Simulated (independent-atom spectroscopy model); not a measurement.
**X-ray optical constants of KLaTiO₄**

Material: KLaTiO₄, density 4.844 g/cm³ (from a cell in the Crystallography Open Database). Computed refractive index n = 1 − δ + iβ (Henke tables, independent atoms, no near-edge structure). The attenuation length counts photoabsorption alone, and no critical angle is given where β exceeds 0.3 δ.

```
hν (eV)          δ          β  attenuation length (μm)  critical angle (°)
   84.4  4.449e-02  1.794e-02                   0.0652                   –
  91.84  3.514e-02  1.514e-02                   0.0709                   –
  392.4  3.013e-03  1.133e-03                    0.222                   –
   1740  2.788e-04  6.221e-05                    0.911                1.35
 6403.8  2.092e-05  3.131e-06                     4.92               0.371
 6930.3  1.833e-05  2.366e-06                     6.02               0.347
   7410  1.622e-05  1.861e-06                     7.16               0.326
 8047.8  1.388e-05  1.379e-06                     8.89               0.302
 9251.7  1.058e-05  8.270e-07                     12.9               0.264
  20300  2.190e-06  4.320e-08                      113               0.120
  22200  1.828e-06  3.073e-08                      145               0.110
```

The total electron density is 1.31 per Å³.
